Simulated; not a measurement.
Computed with DFT PBE, scalar-relativistic, plane waves, PAW, and for the lanthanide a 4f-in-core norm-conserving potential. Settings: cutoff 690 eV, Γ-centred meshes spaced at most about 0.3 Å⁻¹, and about 0.25 Å⁻¹ or finer for metals (2π included), Gaussian smearing. No spin polarisation.

These are static total energies at zero pressure.

Two relaxed structures of TbAs:

A. Space group Fm-3m (No. 225), cubic, a = 5.844 Å. Tb is surrounded by 6 As at 2.92 Å; As is surrounded by 6 Tb at 2.92 Å.

B. Space group Cmcm (No. 63), orthorhombic, a = 3.907 Å, b = 11.305 Å, c = 4.360 Å. Tb has 5 As at 2.89–2.93 Å and 2 As at 3.38 Å; As has 5 Tb at 2.89–2.93 Å and 2 Tb at 3.38 Å.

Problem. Which form is favoured at zero pressure, and by what margin per atom?

Solution. A is lower, by 222 meV/atom. A has the rock salt type, space group Fm-3m (No. 225), 24.9 Å³/atom and no gap on its mesh; B has space group Cmcm (No. 63), 24.1 Å³/atom and no gap. Counting As atoms around Tb (those within 1.25 times the shortest such distance or 1.15 times the sum of covalent radii, 1.27 where that leaves under three; a plus sign parts nearer from farther groups), A has Tb 6 and B has Tb 5+2. The lower one is the more open, so pressure narrows the difference. Origin: A, reached from a cell as deposited in COD, among other starts; B, invented.

Cells relaxed within their symmetry can be saddle points.

The lanthanide is trivalent by construction, without f bands, f moments or other valences.
